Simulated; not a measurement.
CaIrO3: the effect of functional

The system is CaIrO3.

```
Ir Ca O
1.0
     1.57330   -4.93450    0.00000
     1.57330    4.93450    0.00000
     0.00000    0.00000    7.30190
Ir Ca O
2 2 6
Cartesian
  0.0000 0.0000 0.0000
  0.0000 0.0000 3.6509
  1.5733 -2.4692 1.8255
  1.5733 2.4692 5.4764
  1.5733 -1.2593 4.0197
  1.5733 1.2593 0.3687
  1.5733 1.2593 3.2822
  1.5733 -1.2593 6.9332
  1.5733 4.1884 1.8255
  1.5733 -4.1884 5.4764
```

Alike in all runs:

* Program: an electronic-structure code
* Task: projected density of states
* Potentials or basis: built-in PAW
* k mesh: 9 × 9 × 4
* Occupations: fermi-dirac, width 0.05 eV
* Spin: no spin polarisation

```csv
functional,cutoff,pressure (GPa),largest force (eV/Å)
LDA,420 eV (not typed: the program's choice for these potentials),-10.0,0.49
PBEsol,420 eV (not typed: the program's choice for these potentials),?,?
r2SCAN,500 eV (not typed: the program's choice for these potentials),-1.6,0.21
```

Problem. What does the run with functional PBEsol give?

Solution. Pressure -4.0 GPa; largest force 0.31 eV/Å.

Caveats: the PAW data sets come from PBE, with cores solved anew for the run's functional, which leaves a small shift of forces and pressure.

Run times: 3 timed runs behind this (inputs of 10 atoms) needed 32 to 56 s of wall time each, on 4 threads of Arm Neoverse V1. Launch command: `dft run input.yaml --threads 4 --pin off --max-ram 11264MiB --backend cpu --events-out ev --progress --plain --runs-dir out`. The hosts were shared with other jobs. The program was a development build.
